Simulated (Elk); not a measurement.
# LuN (Fm-3m) in Elk: tuning threads

Aim: find the choice of threads that runs LuN fastest, at PBE. This setting moves, with any that are tied to it; all else stays.

Everything below comes from runs of Elk 11.2.3 (patched build). Logs are shortened: lines on timing, memory, paths and dates and some standing lists are left out, and cuts for length are marked.

### 1 The structure

The structure is cubic, space group Fm-3m (No. 225). The conventional cell has a = 4.766 Å, b = 4.766 Å, c = 4.766 Å, α = 90.00°, β = 90.00°, γ = 90.00°. Lu (site symmetry m-3m) has 6 N at 2.38 Å as nearest neighbours. Around N (site symmetry m-3m) lie 6 Lu at 2.38 Å.

### 2 With threads 56

File elk.in:

```
tasks
  0

xctype
  20

rgkmax
  8.0

gmaxvr
  14.0

lmaxapw
  9

lmaxo
  8

nrmtscf
  1.5

nempty
  8

epspot
  1e-06

epsengy
  1e-05

maxscl
  120

stype
  3

swidth
  0.001837466

tforce
  .true.

sppath
  './'

avec
  0.00000000000 4.50321735498 4.50321735498
  4.50321735498 0.00000000000 4.50321735498
  4.50321735498 4.50321735498 0.00000000000

atoms
  2
  'Lu.in'
  1
  0.0000000000 0.0000000000 0.0000000000   0.000 0.000 0.000
  'N.in'
  1
  0.5000000000 0.5000000000 0.5000000000   0.000 0.000 0.000

ngridk
  10 10 10
```

File Lu.in:

```
 'Lu'                                       : spsymb
 'lutetium'                                 : spname
  -71.0000                                  : spzn
   318945.3298                              : spmass
  0.237356E-06    2.6200    57.8887    700    : rminsp, rmt, rmaxsp, nrmt
  21                                        : nstsp
   1   0   1   2.00000  T                   : nsp, lsp, ksp, occsp, spcore
   2   0   1   2.00000  T
   2   1   1   2.00000  T
   2   1   2   4.00000  T
   3   0   1   2.00000  T
   3   1   1   2.00000  T
   3   1   2   4.00000  T
   3   2   2   4.00000  T
   3   2   3   6.00000  T
   4   0   1   2.00000  T
   4   1   1   2.00000  T
   4   1   2   4.00000  T
   4   2   2   4.00000  T
   4   2   3   6.00000  T
   4   3   3   6.00000  F
   4   3   4   8.00000  F
   5   0   1   2.00000  F
   5   1   1   2.00000  F
   5   1   2   4.00000  F
   5   2   2   1.00000  F
   6   0   1   2.00000  F
   1                                        : apword
    0.1500   0  F                           : apwe0, apwdm, apwve
   0                                        : nlx
   7                                        : nlorb
   0   2                                    : lorbl, lorbord
    0.1500   0  F                           : lorbe0, lorbdm, lorbve
    0.1500   1  F
   1   2                                    : lorbl, lorbord
    0.1500   0  F                           : lorbe0, lorbdm, lorbve
    0.1500   1  F
   2   2                                    : lorbl, lorbord
    0.1500   0  F                           : lorbe0, lorbdm, lorbve
    0.1500   1  F
   3   2                                    : lorbl, lorbord
    0.1500   0  F                           : lorbe0, lorbdm, lorbve
    0.1500   1  F
   3   2                                    : lorbl, lorbord
    0.1500   0  F                           : lorbe0, lorbdm, lorbve
   -0.3291   0  T
   0   2                                    : lorbl, lorbord
    0.1500   0  F                           : lorbe0, lorbdm, lorbve
   -2.2383   0  T
   1   2                                    : lorbl, lorbord
    0.1500   0  F                           : lorbe0, lorbdm, lorbve
   -1.0908   0  T
```

File N.in:

```
 'N'                                        : spsymb
 'nitrogen'                                 : spname
  -7.00000                                  : spzn
   25532.65216                              : spmass
  0.755929E-06    1.6800    34.9411    300    : rminsp, rmt, rmaxsp, nrmt
   4                                        : nstsp
   1   0   1   2.00000  T                   : nsp, lsp, ksp, occsp, spcore
   2   0   1   2.00000  F
   2   1   1   1.00000  F
   2   1   2   2.00000  F
   1                                        : apword
    0.1500   0  F                           : apwe0, apwdm, apwve
   0                                        : nlx
   3                                        : nlorb
   0   2                                    : lorbl, lorbord
    0.1500   0  F                           : lorbe0, lorbdm, lorbve
    0.1500   1  F
   1   2                                    : lorbl, lorbord
    0.1500   0  F                           : lorbe0, lorbdm, lorbve
    0.1500   1  F
   0   2                                    : lorbl, lorbord
    0.1500   0  F                           : lorbe0, lorbdm, lorbve
   -0.6770   0  T
```

Potentials or basis: APW+lo.

Started as:

```console
$ OMP_NUM_THREADS=56 elk
```

INFO.OUT:

```text
┌─────────────────────────┐
│ Elk code version 11.2.3 │
└─────────────────────────┘

All units are atomic (Hartree, Bohr, etc.)

┌─────────────────────────────────────────────────┐
│ Ground-state run starting from atomic densities │
└─────────────────────────────────────────────────┘

Lattice vectors :
   0.000000000       4.503217355       4.503217355
   4.503217355       0.000000000       4.503217355
   4.503217355       4.503217355       0.000000000

Reciprocal lattice vectors :
 -0.6976329157      0.6976329157      0.6976329157
  0.6976329157     -0.6976329157      0.6976329157
  0.6976329157      0.6976329157     -0.6976329157

Unit cell volume      :    182.6411882
Brillouin zone volume :    1.358128557

Muffin-tin inner radius fraction :   0.1000000000E-01

Nuclei treated as point charges

Species : 1 (Lu)
 parameters loaded from : Lu.in
 name : lutetium
 nuclear charge    :   -71.00000000
 electronic charge :    71.00000000
 atomic mass :    318945.3298
 muffin-tin radius :    2.620000000
 number of radial points in muffin-tin :   1049
 inner part over the whole radius :   0.9896684456E-02
 number on inner part of muffin-tin    :    758
 approximate nuclear radius :   0.9954169502E-04
 number of mesh points to nuclear radius :    407
 atomic positions (lattice), magnetic fields (Cartesian) :
  1 :   0.00000000  0.00000000  0.00000000    0.00000000  0.00000000  0.00000000

Species : 2 (N)
 parameters loaded from : N.in
 name : nitrogen
 nuclear charge    :   -7.000000000
 electronic charge :    7.000000000
 atomic mass :    25532.65216
 muffin-tin radius :    1.680000000
 number of radial points in muffin-tin :    449
 inner part over the whole radius :   0.9788312409E-02
 number on inner part of muffin-tin    :    311
 approximate nuclear radius :   0.4939692610E-04
 number of mesh points to nuclear radius :    138
 atomic positions (lattice), magnetic fields (Cartesian) :
  1 :   0.50000000  0.50000000  0.50000000    0.00000000  0.00000000  0.00000000

Total number of atoms per unit cell :    2
Total muffin-tin volume :    95.19595416
 ratio of muffin-tin to unit cell volume :   0.5212184344

Spin treatment :
 spin-unpolarised

Number of Bravais lattice symmetries :   48
Number of crystal symmetries         :   48
Crystal has inversion symmetry
Real symmetric eigensolver will be used

k-point grid :     10    10    10
k-point offset :    0.000000000       0.000000000       0.000000000
k-point set is reduced with full crystal symmetry group
Total number of k-points :       47

Muffin-tin radius times maximum |G+k| :    8.000000000
 using average radius
Maximum |G+k| for APW functions       :    3.720930233
Maximum (1/2)|G+k|²                   :    6.922660898
Maximum |G| for potential and density :    14.00000000
Constant for pseudocharge density :    9
 order of it for each species :   16  16
 order of it for pair densities of each species (exact exchange by exxq0 0: 18) :   16   7
Radial integration step length :    1

G-vector grid sizes :     30    30    30
Number of G-vectors :     8393

Maximum angular momentum used for
 APW functions            :    9
 outer part of muffin-tin :    8
 inner part of muffin-tin :    2

Total nuclear charge    :   -78.00000000
Total core charge       :    48.00000000
Total valence charge    :    30.00000000
Total excess charge     :    0.000000000
Total electronic charge :    78.00000000

Effective Wigner radius, rₛ :   0.8237684803

Number of empty states         :     16
Total number of valence states :     32
Total number of core states    :     48

Third-order local-orbitals added for an l without core states : T
Total number of local-orbitals :     42

Exchange-correlation functional :     20     0     0
 Perdew-Burke-Ernzerhof, Phys. Rev. Lett. 77, 3865 (1996)
 gradient requirement :    1
 generalised gradient approximation (GGA)

Smearing type :    3
[... 16 lines left out ...]

Energies :
 Fermi                       :     0.18051961209858
 sum of occupied eigenvalues :     -8940.0092836707
 electron kinetic            :      16303.666598942
 core electron kinetic       :      15807.554131894
 Coulomb                     :     -30630.821784824
 Coulomb potential           :     -24849.977507121
 nuclear-nuclear             :     -1355.7053005888
 electron-nuclear            :     -33725.724538475
 Madelung                    :     -18205.833031263
 xc potential                :     -393.69837549109
 exchange                    :     -304.66939508809
 correlation                 :     -4.4775601809294
 electron entropic           :    -0.10621530636756E-06
 total energy                :     -14636.302141257

Density of states at Fermi energy :   0.2899940370E-02
 (states/Hartree/unit cell)

Estimated indirect band gap :   0.3151565749E-01
 from k-point 1 to k-point 31
Estimated direct band gap   :   0.3808559519E-01
 at k-point 31

Charges :
 core                        :    48.00000000
 valence                     :    30.00000000
 interstitial                :    2.442271931
 muffin-tins (core leakage)
  species : 1 (Lu)
   atom 1                    :    68.65169155     (  0.1523837298E-05)
  species : 2 (N)
   atom 1                    :    6.906036517     ( -0.2642784169E-06)
 total in muffin-tins        :    75.55772807
 total calculated charge     :    77.99952151
 total charge                :    78.00000000
 error                       :   0.4784949566E-03

┌─────────────────┐
│ Loop number : 2 │
└─────────────────┘

Energies :
 Fermi                       :     0.18060758729390
 sum of occupied eigenvalues :     -8940.0976883402
 electron kinetic            :      16303.702068287
 core electron kinetic       :      15807.333336406
 Coulomb                     :     -30631.180088719
 Coulomb potential           :     -24849.505514719
 nuclear-nuclear             :     -1355.7053005888
 electron-nuclear            :     -33726.905689930
 Madelung                    :     -18206.427331360
 xc potential                :     -394.29424190828
 exchange                    :     -304.68080222034
 correlation                 :     -4.4781472959304
 electron entropic           :    -0.66314841721330E-07
 total energy                :     -14636.636970015

Density of states at Fermi energy :   0.1749054609E-02
 (states/Hartree/unit cell)

Estimated indirect band gap :   0.3310517603E-01
 from k-point 1 to k-point 31
Estimated direct band gap   :   0.4011935227E-01
 at k-point 31

Charges :
 core                        :    48.00000000
 valence                     :    30.00000000
 interstitial                :    2.449971870
 muffin-tins (core leakage)
  species : 1 (Lu)
   atom 1                    :    68.66486693     (  0.1516957916E-05)
  species : 2 (N)
   atom 1                    :    6.885161201     ( -0.2629803264E-06)
 total in muffin-tins        :    75.55002813
 total calculated charge     :    77.99952516
 total charge                :    78.00000000
 error                       :   0.4748387446E-03

RMS change in Kohn-Sham potential (target) :    1.219348767     (  0.1000000000E-05)
Absolute change in total energy (target)   :   0.3348287574     (  0.1000000000E-04)

[... 16 loops left out; their totals and residuals stand in TOTENERGY.OUT and RMSDVS.OUT ...]

┌──────────────────┐
│ Loop number : 19 │
└──────────────────┘

Energies :
 Fermi                       :     0.33884234950801
 sum of occupied eigenvalues :     -8932.4918018262
 electron kinetic            :      16309.438798616
 core electron kinetic       :      15807.429529797
 Coulomb                     :     -30636.231474373
 Coulomb potential           :     -24837.564045545
 nuclear-nuclear             :     -1355.7053005888
 electron-nuclear            :     -33748.770010221
 Madelung                    :     -18217.449451601
 xc potential                :     -404.36655489680
 exchange                    :     -304.75074225676
 correlation                 :     -4.4970618996812
 electron entropic           :    -0.19641934252140E-04
 total energy                :     -14636.040499556

Density of states at Fermi energy :    1.732999222
 (states/Hartree/unit cell)

Estimated indirect band gap :   0.2927470453E-02
 from k-point 31 to k-point 1
Estimated direct band gap   :   0.3111118750E-01
 at k-point 28

Charges :
 core                        :    48.00000000
 valence                     :    30.00000000
 interstitial                :    2.707561736
 muffin-tins (core leakage)
  species : 1 (Lu)
   atom 1                    :    69.13003043     (  0.1370880284E-05)
  species : 2 (N)
   atom 1                    :    6.162407839     ( -0.2422779324E-06)
 total in muffin-tins        :    75.29243826
 total calculated charge     :    77.99965884
 total charge                :    78.00000000
 error                       :   0.3411629205E-03

RMS change in Kohn-Sham potential (target) :   0.1272951693E-07 (  0.1000000000E-05)
Absolute change in total energy (target)   :   0.8236467693E-05 (  0.1000000000E-04)

Convergence targets achieved

┌──────────────────┐
│ Loop number : 20 │
└──────────────────┘

Energies :
 Fermi                       :     0.33884236435674
 sum of occupied eigenvalues :     -8932.4918009678
 electron kinetic            :      16309.438799445
 core electron kinetic       :      15807.429530304
 Coulomb                     :     -30636.231474817
 Coulomb potential           :     -24837.564045665
 nuclear-nuclear             :     -1355.7053005888
 electron-nuclear            :     -33748.770010920
 Madelung                    :     -18217.449451984
 xc potential                :     -404.36655474779
 exchange                    :     -304.75074226406
 correlation                 :     -4.4970618995661
 electron entropic           :    -0.19641934330924E-04
 total energy                :     -14636.040499177

Density of states at Fermi energy :    1.732999178
 (states/Hartree/unit cell)

Estimated indirect band gap :   0.2927471136E-02
 from k-point 31 to k-point 1
Estimated direct band gap   :   0.3111118675E-01
 at k-point 28

Charges :
 core                        :    48.00000000
 valence                     :    30.00000000
 interstitial                :    2.707561733
 muffin-tins (core leakage)
  species : 1 (Lu)
   atom 1                    :    69.13003043     (  0.1370880327E-05)
  species : 2 (N)
   atom 1                    :    6.162407834     ( -0.2422775403E-06)
 total in muffin-tins        :    75.29243827
 total calculated charge     :    77.99965884
 total charge                :    78.00000000
 error                       :   0.3411629175E-03

┌──────────────────────────────┐
│ Self-consistent loop stopped │
└──────────────────────────────┘

Warning : forces by one radial function for each l from d on (see nxlo)

Wrote STATE.OUT

Warning : forces can be off the total's slope at a low rgkmax or by a GGA

Forces :
 species :    1 (Lu)
  atom :    1
   Hellmann-Feynman          :     0.00000000    0.00000000    0.00000000
   IBS                       :    -0.00000000   -0.00000000   -0.00000000
   total force               :    -0.00000000    0.00000000   -0.00000000
   total magnitude           :     0.00000000
 species :    2 (N)
  atom :    1
   Hellmann-Feynman          :     0.00000000   -0.00000000   -0.00000000
   IBS                       :    -0.00000000    0.00000000    0.00000000
   total force               :     0.00000000   -0.00000000    0.00000000
   total magnitude           :     0.00000000
```

It took 7.7 s on 56 threads of Arm Neoverse N1, host not shared; peak memory 0.85 GiB.

What came out:

* Free energy: -398266.9511 eV
* Band gap on the k mesh: none (metal or under the smearing width)
* Density of states at the Fermi level: 0.06 states/eV per cell

### 3 With threads 32

elk.in is that of step 2.

Lu.in is that of step 2.

N.in is that of step 2.

Potentials or basis: APW+lo.

Started as:

```console
$ OMP_NUM_THREADS=32 elk
```

Run time: 7.7 s. Hardware: 32 threads of Arm Neoverse N1, host not shared; peak memory 0.38 GiB.

The run converged. Its results:

| Property | Result |
| --- | --- |
| Free energy | -398266.9511 eV |
| Band gap on the k mesh | none (metal or under the smearing width) |
| Density of states at the Fermi level | 0.06 states/eV per cell |

### 4 With threads 16

elk.in is that of step 3.

Lu.in is that of step 3.

N.in is that of step 3.

Started as:

```console
$ OMP_NUM_THREADS=16 elk
```

Run time: 8.3 s. Hardware: 16 threads of Arm Neoverse N1, host not shared; peak memory 0.23 GiB.

Results (log left out):

* Free energy: -398266.9511 eV
* Band gap on the k mesh: none (metal or under the smearing width)
* Density of states at the Fermi level: 0.06 states/eV per cell

### 5 With threads 8

elk.in is that of step 4.

Lu.in is that of step 4.

N.in is that of step 4.

Started as:

```console
$ OMP_NUM_THREADS=8 elk
```

Run time: 11 s. Hardware: 8 threads of Arm Neoverse N1, host not shared; peak memory 0.15 GiB.

Results (log left out):

- Free energy: -398266.9511 eV
- Band gap on the k mesh: none (metal or under the smearing width)
- Density of states at the Fermi level: 0.06 states/eV per cell

### 6 With threads 4

elk.in is that of step 5.

Lu.in is that of step 5.

N.in is that of step 5.

Potentials or basis: APW+lo.

Started as:

```console
$ OMP_NUM_THREADS=4 elk
```

Run time: 18 s. Hardware: 4 threads of Arm Neoverse N1, host not shared; peak memory 0.11 GiB.

It converged, with:

| Item | Value |
| --- | --- |
| Free energy | -398266.9511 eV |
| Band gap on the k mesh | none (metal or under the smearing width) |
| Density of states at the Fermi level | 0.06 states/eV per cell |

### 7 With threads 2

elk.in is that of step 6.

Lu.in is that of step 6.

N.in is that of step 6.

Started as:

```console
$ OMP_NUM_THREADS=2 elk
```

It took 31 s on 2 threads of Arm Neoverse N1, host not shared; peak memory 0.08 GiB.

The run converged. Its results:

```yaml
Free_energy: -398266.9511 eV
Band_gap_on_the_k_mesh: none (metal or under the smearing width)
Density_of_states_at_the_Fermi_level: 0.06 states/eV per cell
```

### 8 With threads 1

elk.in is that of step 7.

Lu.in is that of step 7.

N.in is that of step 7.

Started as:

```console
$ OMP_NUM_THREADS=1 elk
```

Wall time 57 s (1 thread of Arm Neoverse N1, host not shared); peak memory 0.08 GiB.

The run converged. Its results:

```yaml
Free_energy: -398266.9511 eV
Band_gap_on_the_k_mesh: none (metal or under the smearing width)
Density_of_states_at_the_Fermi_level: 0.06 states/eV per cell
```

### 9 Result

```csv
threads,energy less the last converged row (meV/atom),SCF cycles,wall time (s),peak memory (GiB)
56,0.00,20,7.7,0.85
32,0.00,20,7.7,0.38
16,0.00,20,8.3,0.23
8,0.00,20,11,0.15
4,0.00,20,18,0.11
2,0.00,20,31,0.08
1,0.00,20,57,0.08
```

Fastest here: 32 (7.7 s), level within noise with 56, 16; slowest of those that converged: 1 (57 s). These are single runs, one after another on one machine, so differences under about a fifth mean little.
